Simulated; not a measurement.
# Field gradients along an isostructural series (P3_121)

Computed with an electronic-structure code: DFT, r2SCAN, plane waves and PAW, scalar-relativistic, 500 eV cutoff. The cells come from the COD and the Materials Project (computed, not necessarily observed phases), with the atoms as given or relaxed (PBE, cell held). Calculated pressures reach 3 GPa in size and forces 0.5 eV/Å in them. Spin–orbit coupling is left out. All compounds take space group P3_121 with the same Wyckoff sites and nearly the same cell shape, and differ in the element M (B, Ga, Al). Sites are named by their Wyckoff letter. V_zz in 10²¹ V/m².

| M | compound | source | cell edges (Å) | first shell of P on b | P on b: V_zz (η) | M on a: V_zz (η) |
| --- | --- | --- | --- | --- | --- | --- |
| B | BPO4 | MP | 4.461, 9.912 | 4 O at 1.52 Å | ? | ? |
| Ga | GaPO4 | COD, relaxed | 4.899, 11.034 | 4 O at 1.55 Å | -0.25 (0.93) | 2.64 (0.51) |
| Al | AlPO4 | COD, relaxed | 4.946, 10.953 | 4 O at 1.54 Å | 0.43 (0.92) | 0.97 (0.35) |

Task: Estimate the values withheld for BPO4.

Result: P on b: 1.50 (0.56); B on a: 0.14 (0.74).

Cost: 3 timed runs behind this (inputs of 18 atoms) took 34 to 69 s of wall time each, on one thread of various Arm Neoverse and Intel Xeon processors. The hosts were shared with other jobs. The program was a development build.
